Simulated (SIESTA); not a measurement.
**HgS: equation of state with PBEsol**

Crystal: HgS.

```
CELL_PARAMETERS angstrom
0.00000 2.79076 2.79076
2.79076 0.00000 2.79076
2.79076 2.79076 0.00000
ATOMIC_POSITIONS crystal
Hg 0.00000 0.00000 0.00000
S 0.50000 0.50000 0.50000
```

Measurements of this composition are mostly on another form, of space group No. 152.

```
Program             : SIESTA 5.4.2
Task                : equation of state
Functional          : PBEsol
Potentials or basis : PseudoDojo 0.4 standard (PBEsol files)
Basis               : DZP (energy shift 0.003 Ry; two zetas on semicore shells)
Grid cutoff         : 800 Ry
Energy shift        : 0.003 Ry
k mesh              : 8 × 8 × 8
Occupations         : fermi-dirac, width 0.05 eV
Spin                : no spin polarisation
```

```json
{"Equilibrium volume": "20.33 Å³/atom (rough: see the caveat)", "Bulk modulus": "85 GPa (rough)"}
```

Energy against volume, from the lowest point:
```
volume (Å³/atom)  energy (meV/atom)
          20.431               0.00
          20.866               3.51
          21.301              11.28
          21.736              22.90
          22.170              37.98
          22.605              56.16
          23.040              77.03
```

All runs of the series together: 2.6 min on 1 thread of Arm Neoverse V1, on a shared host.

Caveat: the minimum lies near or beyond the end of the volumes run; short orbitals over semicore shells can move pressures by several GPa; the valence orbitals were made in a potential fitted to the semicore shell under them, which widens gaps by tenths of an eV or more; the basis of atomic orbitals isn't converged, which shifts pressures, moduli and gaps. Spin-orbit coupling is left out, which matters for the levels of Hg.
